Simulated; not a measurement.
Here is a calculation.

The input input.yaml:

```yaml
crystal:
  lattice:
    - [0.0, 2.3268543819, 2.3268543819]
    - [2.3268543819, 0.0, 2.3268543819]
    - [2.3268543819, 2.3268543819, 0.0]
  atoms:
    - { symbol: O, position: [0.0, 0.0, 0.0] }
    - { symbol: Li, position: [0.25, 0.25, 0.25] }
    - { symbol: Li, position: [0.75, 0.75, 0.75] }
kpoints:
  mp_grid: { grid: [10, 10, 10] }
scf:
  occupations: { method: fermi_dirac, width: 0.05 }
hamiltonian:
  xc: pbe
  pseudopotentials: { kind: all_electron, lapw: { basis_error: 0.001 } }
output:
  forces: true
  stress: true
  eigenvalues: true
  populations: true
```

Potentials or basis: all-electron LAPW, scalar-relativistic.

Launch:

```console
$ dft run input.yaml --threads 2 --pin off --max-ram 6144MiB --backend cpu --events-out ev --progress --plain --runs-dir out
```

Problem. What does it give for the pressure?

Solution. -1.5 GPa.

Problem. Predict the band gap on the k mesh.

Solution. 4.94 eV, indirect (least direct gap 5.10 eV).

Problem. Predict the Loewdin charges.

Solution. O -1.28; Li +0.72 e.

 As with any semilocal functional, this PBE gap is likely too small.

Time and hardware: a run of the PBE single point behind this (3 atoms in its input) took 2.8 s of wall time on 2 threads of Arm Neoverse V1, with a peak memory of 0.26 GiB. The host was shared with other jobs. The program was a development build.
